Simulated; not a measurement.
MnSe:

```
Se Mn
1.0
     0.00000    2.91000    2.91000
     2.91000    0.00000    2.91000
     2.91000    2.91000    0.00000
Se Mn
1 1
Direct
  0.75000 0.75000 0.75000
  0.00000 0.00000 0.00000
```

Program: an electronic-structure code. Alike in all runs: potentials or basis built-in PAW; spin collinear, ferromagnetic start; cell as given; k mesh 8 × 8 × 8; cutoff (eV) 420; smearing fermi-dirac 0.05 eV.

Task: Order these runs on this cell by their band gap on the k mesh, lowest first.
A. level LDA+U; U Mn d U = 6 eV; hubbard projectors ortho-atomic (the default); double counting fll (the default)
B. level LDA+U; U Mn d U = 2 eV; hubbard projectors ortho-atomic (the default); double counting fll (the default)
C. level PBEsol; points for each segment of the path 14
D. level LDA+U; U Mn d U = 3 eV; hubbard projectors ortho-atomic (the default); double counting fll (the default)

Result: C (metal), B (0.26 eV), D (0.60 eV), A (0.83 eV).

Caveats: a cell with one magnetic atom can't hold antiferromagnetic order, which such compounds often take; the magnetic or orbital state may not be the lowest (some runs); the density of states is complete only up to the lowest level of the last band computed (some runs); semilocal functionals often make such compounds metallic where correlation or magnetic order opens a gap, which also shifts bond lengths (some runs).

A k mesh can miss the band edges.

Time and hardware: 4 timed runs behind this (inputs of 2 atoms) took 8.6 to 12 s of wall time each, on 2 threads of Arm Neoverse V2. For example: PBEsol band structure, 12 s. Launch command: `dft run input.yaml --threads 2 --pin off --max-ram 5632MiB --backend cpu --events-out ev --progress --plain --runs-dir out`. The hosts were shared with other jobs. The program was a development build.
